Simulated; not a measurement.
TiH2:

```xyz
3
Lattice="-1.5965 1.5965 2.1335 1.5965 -1.5965 2.1335 1.5965 1.5965 -2.1335" Properties=species:S:1:pos:R:3 pbc="T T T"
Ti    0.0000    0.0000    0.0000
H     1.5965    0.0000    1.0668
H     0.0000    1.5965    1.0668
```

```yaml
Program: an electronic-structure code
Task: relaxation of cell and atoms
Functional: SVWN5
Potentials_or_basis: built-in PAW
Cutoff: "420 eV (not typed: the program's choice for these potentials)"
k_mesh: 12 × 12 × 12
Occupations: tetrahedron uncorrected
Spin: no spin polarisation
```

At the start: volume 7.25 Å³/atom.

Where does the relaxation end?

It ends after 7 steps and the volume is 6.79 Å³/atom (-6.3 %); space group I4/mmm (No. 139, to 0.05 Å).

Step by step:
```tsv
step	energy change (eV)	largest force (eV/Å)	volume (Å³)
1	0.0000	0.0000	21.75
2	-0.0359	0.0000	19.82
3	-0.0441	0.0000	20.43
4	-0.0442	0.0000	20.38
5	-0.0429	0.0000	20.38
6	-0.0429	0.0000	20.37
7	-0.0429	0.0000	20.37
```

Final structure:
```
Ti H
1.0
    -1.57868    1.57868    2.04342
     1.57868   -1.57868    2.04342
     1.57868    1.57868   -2.04342
Ti H
1 2
Direct
  0.00000 0.00000 0.00000
  0.25000 0.75000 0.50000
  0.75000 0.25000 0.50000
```

Caveat: the plane-wave basis is chosen anew once the cell has moved, so the energies of steps on either side of that aren't comparable; the PAW data sets come from PBE, with cores solved anew for the run's functional, which leaves a small shift of forces and pressure.

The SVWN5 cell relaxation behind this (3 atoms in its input) took 8 s of wall time on 2 threads of Arm Neoverse V1, with a peak memory of 0.33 GiB. Command: `dft run input.yaml --threads 2 --pin off --max-ram 5120MiB --backend cpu --events-out ev --progress --plain --runs-dir out`. The host was shared, so the time is rough. The program was a development build.
